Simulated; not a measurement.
Crystal: SiO2.

```
CELL_PARAMETERS angstrom
8.27706 0.00000 0.00000
0.00000 4.40434 2.48102
0.00000 -4.40434 2.48102
ATOMIC_POSITIONS crystal
Si 0.06267 0.65976 0.33133
Si 0.56267 0.33133 0.65976
Si 0.43733 0.65976 0.33133
Si 0.93733 0.33133 0.65976
O 0.95668 0.96807 0.53467
O 0.50000 0.39658 0.39658
O 0.04332 0.53467 0.96807
O 0.75000 0.42639 0.73877
O 0.45668 0.53467 0.96807
O 0.25000 0.73877 0.42639
O 0.54332 0.96807 0.53467
O 0.00000 0.39658 0.39658
```

The cell comes from a database or a generator and needn't be the stable form of this composition.

| Property | Result |
| --- | --- |
| Program | unnamed code |
| Task | relaxation of cell and atoms |
| Functional | PBEsol |
| Dispersion | D3(BJ) |
| Potentials or basis | built-in PAW |
| Cutoff | 420 eV (not typed: the program's choice for these potentials) |
| k mesh | 4 × 6 × 6 |
| Occupations | fermi-dirac, width 0.05 eV |
| Spin | no spin polarisation |

At the start: volume 15.07 Å³/atom.

Question: Where does the relaxation end?

Answer: It ends after 9 steps and the volume is 14.67 Å³/atom (-2.7 %); space group Ama2 (No. 40, to 0.05 Å).

The path:
| step | energy change (eV) | largest force (eV/Å) | volume (Å³) |
| --- | --- | --- | --- |
| 1 | 0.0000 | 0.1486 | 180.89 |
| 2 | -0.0032 | 0.1108 | 181.28 |
| 3 | -0.0078 | 0.0419 | 181.57 |
| 4 | -0.0263 | 0.0218 | 178.98 |
| 5 | -0.0354 | 0.0059 | 177.15 |
| 6 | -0.0239 | 0.0059 | 177.15 |
| 7 | -0.0292 | 0.0625 | 175.63 |
| 8 | -0.0285 | 0.0013 | 176.01 |
| 9 | -0.0248 | 0.0012 | 176.01 |

Final structure:
```
Si O
1.0
     8.23277    0.00000    0.00000
     0.00000    4.35959    2.45198
     0.00000   -4.35959    2.45198
Si O
4 8
Direct
  0.06283 0.65925 0.33163
  0.56283 0.33163 0.65925
  0.43717 0.65925 0.33163
  0.93717 0.33163 0.65925
  0.95127 0.96453 0.54350
  0.50000 0.38003 0.38003
  0.04873 0.54350 0.96453
  0.75000 0.44011 0.74800
  0.45127 0.54350 0.96453
  0.25000 0.74800 0.44011
  0.54873 0.96453 0.54350
  0.00000 0.38003 0.38003
```

Caveat: the plane-wave basis is chosen anew once the cell has moved, so the energies of steps on either side of that aren't comparable; the pressure holds a Pulay correction of +0.6 GPa for the finite cutoff; the PAW data sets come from PBE, with cores solved anew for the run's functional, which leaves a small shift of forces and pressure.

Timing: the PBEsol+D3(BJ) cell relaxation behind this (12 atoms in its input) took 70 s (wall time) on 4 threads of Arm Neoverse V2, with a peak memory of 0.62 GiB. Launch command: `dft run input.yaml --threads 4 --pin off --max-ram 11264MiB --backend cpu --events-out ev --progress --plain --runs-dir out`. The host was shared with other jobs. The program was a development build.
